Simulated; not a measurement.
LiHF2:

```
CELL_PARAMETERS angstrom
1.46698 0.84696 4.36669
-1.46698 0.84696 4.36669
0.00000 -1.69393 4.36669
ATOMIC_POSITIONS crystal
F 0.58670 0.58670 0.58670
F 0.41330 0.41330 0.41330
Li 0.00000 0.00000 0.00000
H 0.50000 0.50000 0.50000
```

The cell comes from a database or a generator and needn't be the stable form of this composition.

| Property | Result |
| --- | --- |
| Program | unnamed code |
| Task | relaxation of cell and atoms |
| Functional | PBE |
| Dispersion | D4 |
| Potentials or basis | built-in PAW |
| Cutoff | 420 eV (not typed: the program's choice for these potentials) |
| k mesh | 11 × 11 × 11 |
| Occupations | fermi-dirac, width 0.05 eV |
| Spin | no spin polarisation |

At the start: volume 8.14 Å³/atom.

Problem. Where does the relaxation end?

Solution. It ends after 10 steps and the volume is 8.70 Å³/atom (+6.9 %); space group R-3m (No. 166, to 0.05 Å).

The path:
| step | energy change (eV) | largest force (eV/Å) | volume (Å³) |
| --- | --- | --- | --- |
| 1 | 0.0000 | 0.0595 | 32.55 |
| 2 | -0.0084 | 0.0312 | 33.26 |
| 3 | -0.0100 | 0.0003 | 34.22 |
| 4 | -0.0212 | 0.0003 | 34.22 |
| 5 | -0.0204 | 0.0068 | 34.61 |
| 6 | -0.0199 | 0.0138 | 34.71 |
| 7 | -0.0199 | 0.0004 | 34.72 |
| 8 | -0.0227 | 0.0004 | 34.72 |
| 9 | -0.0224 | 0.0000 | 34.78 |
| 10 | -0.0227 | 0.0001 | 34.78 |

Final structure:
```
CELL_PARAMETERS angstrom
1.50940 0.87145 4.40737
-1.50940 0.87145 4.40737
0.00000 -1.74291 4.40737
ATOMIC_POSITIONS crystal
F 0.58657 0.58657 0.58657
F 0.41343 0.41343 0.41343
Li 0.00000 0.00000 0.00000
H 0.50000 0.50000 0.50000
```

Caveat: the plane-wave basis is chosen anew once the cell has moved, so the energies of steps on either side of that aren't comparable; the pressure holds a Pulay correction of +0.7 GPa for the finite cutoff.

Time and hardware: the PBE+D4 cell relaxation behind this (4 atoms in its input) took 26 s of wall time on 2 threads of Arm Neoverse V1, with a peak memory of 0.36 GiB. Command: `dft run input.yaml --threads 2 --pin off --max-ram 5632MiB --backend cpu --events-out ev --progress --plain --runs-dir out`. The host was shared, and the program was a development build.
